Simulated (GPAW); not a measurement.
Crystal: Sn.

```xyz
1
Lattice="-1.7265 1.7755 2.3383 1.7265 -1.7755 2.3383 1.7265 1.7755 -2.3383" Properties=species:S:1:pos:R:3 pbc="T T T"
Sn    0.0000    0.0000    0.0000
```

This isn't the form of Sn at room conditions, which is tetragonal (white tin).

- Program: GPAW 26.7.0
- Task: relaxation of cell and atoms
- Functional: PBEsol
- Dispersion: D3(BJ)+ATM
- Potentials or basis: PAW data sets generated in the run's folder for this functional
- Cutoff: 600 eV
- Basis: pw
- k mesh: 8 × 8 × 8
- Occupations: fermi-dirac, width 0.05 eV
- Spin: no spin polarisation

At the start: pressure -5.9 GPa; volume 28.67 Å³/atom.

Question: Where does the relaxation end?

Answer: Over 21 steps the energy falls by 89.1 meV/atom and the volume is 25.08 Å³/atom (-12.5 %); space group Immm (No. 71, to 0.05 Å).

The path:
```tsv
step	energy change (eV)	largest force (eV/Å)	pressure (GPa)	volume (Å³)
1	0.0000	0.0000	-5.91	28.67
2	-0.0406	0.0000	-4.20	27.40
3	-0.0718	0.0000	1.06	24.86
4	-0.0740	0.0000	0.02	25.24
5	-0.0759	0.0000	-0.30	25.34
6	-0.0780	0.0000	-0.36	25.33
7	-0.0785	0.0000	-0.15	25.25
8	-0.0791	0.0000	0.19	25.12
9	-0.0814	0.0000	1.01	24.83
10	0.0910	0.0000	16.07	21.25
11	-0.0867	0.0000	0.28	25.04
12	-0.0870	0.0000	0.65	24.88
13	-0.0871	0.0000	0.72	24.85
14	-0.0878	0.0000	0.87	24.77
15	-0.0764	0.0000	1.38	24.54
16	-0.0881	0.0000	0.86	24.77
17	-0.0882	0.0000	0.83	24.77
18	-0.0884	0.0000	0.66	24.83
19	-0.0887	0.0000	0.42	24.92
20	-0.0890	0.0000	0.06	25.05
21	-0.0891	0.0000	-0.05	25.08
```

Final structure:
```
CELL_PARAMETERS angstrom
-1.71730 1.75030 2.08624
1.71730 -1.75030 2.08624
1.71730 1.75030 -2.08624
ATOMIC_POSITIONS crystal
Sn 0.00000 0.00000 0.00000
```

Caveat: the real-space grid changes only in steps as the cell moves; pairwise dispersion overbinds metals, which lowers pressure and volume.

Timing: the GPAW run behind this needed 4.2 min (wall time) on one thread of Arm Neoverse V2. The host was shared with other jobs, which can slow a run.
